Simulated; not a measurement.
## Field gradients of SnClF from run to run

Cell of run 1: an entry of the Crystallography Open Database (COD), taken as it stands.

Space group Pnma (No. 62); a = 6.1260, b = 4.3650, c = 10.1360 Å.

| site | Wyckoff | site symmetry | x | y | z |
| --- | --- | --- | --- | --- | --- |
| Sn | 4c | .m. | 0.2122 | 0.2500 | 0.0861 |
| Cl | 4c | .m. | 0.3947 | 0.2500 | 0.8638 |
| F | 4c | .m. | 0.4027 | 0.2500 | 0.5195 |

One atom of each set is listed.

Relaxed positions (PBE, cell held):

Sn (0.2180, 0.2500, 0.0867)
Cl (0.4044, 0.2500, 0.8588)
F (0.3923, 0.2500, 0.5193)

All runs are DFT with the program (plane waves and PAW, scalar-relativistic unless spin–orbit coupling is named, Γ-centred meshes, Fermi–Dirac smearing where given) in this cell.

Run 1: PBE, atoms as given; 420 eV, 4×5×3 k-points, smearing 0.02 eV.
Run 2: PBE, atoms relaxed; 420 eV, 4×5×3 k-points, smearing 0.02 eV.
Run 3: r2SCAN, at the relaxed atoms; 500 eV, 4×5×3 k-points, smearing 0.02 eV.

```
run    Sn V_zz (η)  Cl V_zz (η)    F V_zz (η)
  1  -19.52 (0.49)  9.86 (0.02)  -6.81 (0.44)
  2              ?            ?             ?
  3  -16.50 (0.26)  9.23 (0.06)  -6.48 (0.18)
```

V_zz in 10²¹ V/m².

Question: Estimate the row of run 2.

Answer: Sn: -15.29 (0.27); Cl: 9.08 (0.09); F: -6.66 (0.17). It lies nearest to run 3, from whose tensors on these sites it differs by 1.21 at most (largest principal value of the difference, on Sn). Taken one at a time, the positions of the atoms (as given or relaxed) move the tensors on these sites by up to 4.87 (largest principal value of the change, on Sn), the functional (r2SCAN with its higher cutoff) by 1.21 (Sn).

Without spin–orbit coupling (the program notes it for Sn) the gradients can shift by some per cent, and by up to a factor of two, as the program warns. With these PAW files V_zz is typically within 2 to 3 % of all-electron values, but misses above 10 % occur on Sn. In runs 1, 3 the atoms aren't at the calculated equilibrium (largest force 0.47, 0.37 eV/Å).

Cost: 3 timed runs behind this (inputs of 12 atoms) took 23 to 59 s of wall time each, on one thread of Intel Xeon Platinum 8375C (Ice Lake). Launch command: `dft run input.yaml --threads 1 --pin off --max-ram 2560MiB --backend cpu --events-out ev --progress --plain --runs-dir out`. The hosts were shared, and the program was a development build.
